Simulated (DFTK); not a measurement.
Write the native input for DFTK 0.8.2 that does the following.

```
Task                         : single point
Functional                   : PBE
Potentials or basis          : dojo.nc.sr.pbe.v0_4_1.standard.upf (PBE)
Cutoff                       : 1143 eV
k mesh                       : 9 × 9 × 8
Occupations                  : fermi-dirac, width 0.05 eV
Spin                         : no spin polarisation
Valence electrons            : Nb 13, Ru 16
SCF tolerance on the density : 1e-06
```

Crystal: NbRu.

```xyz
2
Lattice="3.0000 0.0000 0.0000 0.0000 3.0000 0.0000 0.0000 0.0000 3.3800" Properties=species:S:1:pos:R:3 pbc="T T T"
Ru    1.5000    1.5000    1.6900
Nb    0.0000    0.0000    0.0000
```

These files were run (other wordings do the same):

run.jl

```julia
using DFTK
using PseudoPotentialData
using Unitful, UnitfulAtomic
using LinearAlgebra, Printf
include("save.jl")
disable_threading()

# lattice vectors are the columns
lattice = austrip(1u"Å") * [           3.0            0.0            0.0;
                      0.0            3.0            0.0;
                      0.0            0.0           3.38]
symbols   = [:Ru, :Nb]
positions = [[0.5, 0.5, 0.5],
             [0.0, 0.0, 0.0]]
pseudopotentials = PseudoFamily("dojo.nc.sr.pbe.v0_4_1.standard.upf")
elements = Dict(s => ElementPsp(s, pseudopotentials) for s in unique(symbols))
atoms    = [elements[s] for s in symbols]

build_model(lattice, positions; symmetries=true) =
    model_DFT(lattice, atoms, positions;
              functionals=PBE(),
              temperature=austrip(0.05u"eV"),
              smearing=Smearing.FermiDirac(),
              symmetries)
Ecut  = 42.0  # hartree
kgrid = [9, 9, 8]
tol   = 1e-6
to_GPa = ustrip(uconvert(u"GPa", 1u"hartree/bohr^3"))

model = build_model(lattice, positions)
basis = PlaneWaveBasis(model; Ecut, kgrid)
display(basis)
scfres = self_consistent_field(basis;
                               tol,
                               nbandsalg=AdaptiveBands(model; n_bands_converge=19))
display(scfres.energies)
@printf "Fermi level: %.6f eV\n" ustrip(auconvert(u"eV", something(scfres.εF, NaN)))
forces = compute_forces_cart(scfres)
println("Forces (eV/Å)")
for (s, f) in zip(symbols, forces)
    @printf "%-3s %12.6f %12.6f %12.6f\n" s ustrip.(auconvert.(u"eV/Å", f))...
end
stress = compute_stresses_cart(scfres)
println("Stress (GPa)")
display(round.(stress * to_GPa; digits=4))
println("Levels at the first k-point (eV): ", round.(ustrip.(auconvert.(u"eV", scfres.eigenvalues[1][1:scfres.n_bands_converge])); digits=4))
save_scf!(scfres; forces, stress)
```

Potentials or basis: dojo.nc.sr.pbe.v0_4_1.standard.upf (PBE).

Run with:

```bash
$ julia --threads=1 run.jl  # save.jl only writes the numbers to a file and isn't shown; printed stress counts tension as positive; times include loading and compiling
```

It gave:

| Property | Result |
| --- | --- |
| Pressure | 13.2 GPa |
| Band gap on the k mesh | none (metal or under the smearing width) |

Wall time 2.6 min on 1 thread of Intel(R) Xeon(R) Platinum 8488C (Sapphire Rapids), with other jobs on the host, peak memory 2 GiB.
